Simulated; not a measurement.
A plane-wave DFT run (scalar-relativistic PAW potentials unless the input names others): input and command.

```yaml
crystal:
  lattice:
    - [0.0, 2.6255522638, 2.6255522638]
    - [2.6255522638, 0.0, 2.6255522638]
    - [2.6255522638, 2.6255522638, 0.0]
  atoms:
    - { symbol: Ga, position: [0.0, 0.0, 0.0] }
    - { symbol: P, position: [0.25, 0.25, 0.25] }
basis:
  ecutwfc: 30
kpoints:
  mp_grid: { grid: [10, 10, 10] }
hamiltonian:
  xc: pbe
scf:
  occupations: { method: gaussian, width: 0.02 }
  max_iter: 60
output:
  forces: true
  eigenvalues: true
  stress: true
```

```bash
dft run input.yaml --threads 1 --pin off --max-ram 2560MiB --backend cpu --events-out ev --progress --plain --runs-dir out
```

Abridged log:
```
Basis set: ecut = 30 eV, 15 PW (Γ), exchange–correlation on 16×16×16 points (8 copies of the dense FFT grid, shifted against one another)
Bands: 11, of which v1, the nominal top of the filled ones, is band 9 counted from 1 (8 counted from 0)
Symmetry: 24 space group operations
k-points: 47 of 1000 (time reversal used)
SCF iter   1: F=—  HF=-4207.349066 eV  |F-HF|=—  |Δ(HF+E_count)|=         —  Δρ=1.67e0  dr2=8.92e2  ethr=1.77e-3  ⟨swp⟩=1.0  Hψ=649  notcnv=0
SCF iter   2: F=—  HF=-3567.776514 eV  |F-HF|=—  |Δ(HF+E_count)|=    6.40e2  Δρ=3.56e-1  dr2=8.84e1  ethr=1.77e-3  ⟨swp⟩=1.0  Hψ=649  notcnv=0
SCF iter   3: F=—  HF=-3502.117246 eV  |F-HF|=—  |Δ(HF+E_count)|=    6.57e1  Δρ=9.19e-2  dr2=4.60e0  ethr=1.77e-3  ⟨swp⟩=1.0  Hψ=649  notcnv=0
SCF iter   4: F=—  HF=-3499.107687 eV  |F-HF|=—  |Δ(HF+E_count)|=    3.01e0  Δρ=6.76e-3  dr2=3.23e-2  ethr=1.77e-3  ⟨swp⟩=1.0  Hψ=649  notcnv=0
SCF iter   5: F=—  HF=-3499.089991 eV  |F-HF|=—  |Δ(HF+E_count)|=   1.77e-2  Δρ=4.71e-4  dr2=1.36e-4  ethr=1.79e-4  ⟨swp⟩=1.7  Hψ=694  notcnv=0
SCF iter   6: F=—  HF=-3499.089862 eV  |F-HF|=—  |Δ(HF+E_count)|=   1.28e-4  Δρ=5.31e-5  dr2=1.93e-6  ethr=7.58e-7  ⟨swp⟩=1.5  Hψ=588  notcnv=0
SCF iter   7: F=—  HF=-3499.070619 eV  |F-HF|=—  |Δ(HF+E_count)|=   1.92e-2  Δρ=3.07e-5  dr2=3.21e-7  ethr=5.56e-10  ⟨swp⟩=2.8  Hψ=1606  notcnv=0
SCF iter   8: F=—  HF=-3499.070618 eV  |F-HF|=—  |Δ(HF+E_count)|=   5.83e-8  Δρ=2.43e-5  dr2=1.82e-7  ethr=5.56e-10  ⟨swp⟩=2.1  Hψ=1139  notcnv=0
SCF iter   9: F=-3499.070618 eV  HF=-3499.070618 eV  |F-HF|=3.64e-9  |Δ(HF+E_count)|=   3.70e-8  Δρ=7.99e-6  dr2=1.90e-8  ethr=5.56e-10  ⟨swp⟩=1.9  Hψ=1497  notcnv=0
SCF 1 converged in 9 iterations: F = -3499.070618 eV  dr2 = 1.90e-8
SCF converged after 9 iterations
Free energy (F): -3499.070618 eV
Harris-Foulkes:  -3499.070618 eV  (|F-HF|=3.64e-9)
Internal energy: -3499.070281 eV  (E = F + TS)
E sigma→0 (E₀):  -3499.070450 eV
Entropy (-TS):   -0.000337 eV (-0.168 meV/atom)
Fermi energy:    21.959300 eV
--- Forces (eV/Å), atoms counted from 1 ---
  atom   1  Ga     0.00000000     0.00000000     0.00000000
  atom   2  P      0.00000000     0.00000000     0.00000000
--- Stress (GPa, compression-positive) ---
    -1500.797931       0.000000       0.000000
        0.000000   -1500.797931       0.000000
        0.000000       0.000000   -1500.797931
  P = ⅓ Tr σ = -1500.7979 GPa (-15007.979 kbar)
```

Find the fault.

The fault is a cutoff far too low (basis.ecutwfc: 420 → 30, the first being the value of the sound run). Setting it back cures it. The log, from which this was withheld above, says: «Warning: basis.ecutwfc = 30 eV is below the records' recommended 420 eV, and the density's cutoff is lower with it unless basis.ecutrho_ratio is high enough to keep the records' density cutoff: compare with a run at a higher cutoff» The run converged all the same, with an energy at zero smearing 520.1 eV/atom above the reference's, pressure -1500.80 GPa, largest force 0.000 eV/Å, no gap on the mesh, so convergence alone doesn't show that an input is right. A reference run on usual settings, whose relaxation ended at this geometry, converged, and the end of its own relaxation has pressure 15.00 GPa, largest force 0.000 eV/Å, gap on the mesh 1.39 eV (its cell was held, or driven to that pressure on purpose).

The run took 0.87 s on 1 thread of Intel(R) Xeon(R) Processor @ 2.50GHz (Skylake/Cascade Lake), with other jobs on the host, peak memory 0.27 GiB.